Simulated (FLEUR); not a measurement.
AlP under changes of volume

One of the cells (20.246 Å³/atom); the others are scaled copies at fixed shape and fractional positions:

```
P Al
1.0
     0.00000    2.72550    2.72550
     2.72550    0.00000    2.72550
     2.72550    2.72550    0.00000
P Al
1 1
Direct
  0.75000 0.75000 0.75000
  0.00000 0.00000 0.00000
```

```yaml
Program: FLEUR MaX-R8.1 (later development tree)
Functional: AM05
Potentials_or_basis: all-electron
Basis: FLAPW
Kmax: 4.9 1/bohr
k_mesh: 8 × 8 × 8
Occupations: fermi-dirac, width 0.05 eV
Spin: no spin polarisation
```

```tsv
volume (Å³/atom)	energy over the lowest point (meV/atom)	gap on the mesh (eV)
19.031	31.00	1.35
19.436	15.36	1.40
20.246	0.00	1.49
21.056	?	?
21.461	10.21	1.60
```

Question: What does the run at 21.056 Å³/atom give?

Answer: Energy over the lowest point 2.98 meV/atom; gap on the mesh 1.57 eV.

Worked out: A Birch-Murnaghan fit of order 2 (a polynomial in V^(-2/3)) to the other rows has its minimum at 20.50 Å³/atom with B0 = V·E''(V) = 85 GPa. It gives 2.95 meV/atom at 21.056 Å³/atom, against the run's 2.98. A straight line through the other rows of the gap, of slope 2.07 eV per unit of ln V, gives 1.56 eV, against the run's 1.57.

Energies are extrapolated to zero smearing.

A mesh can miss the band edges.

Timing: 5 timed runs behind this (AM05 equation of state; inputs of 2 atoms) took 55 to 68 s of wall time each (median 60 s), on one thread of Intel Xeon Platinum 8559C (Emerald Rapids). Launch command: `inpgen -f crystal.txt -profile fastHighL; fleur_MPI`. The hosts were shared with other jobs.
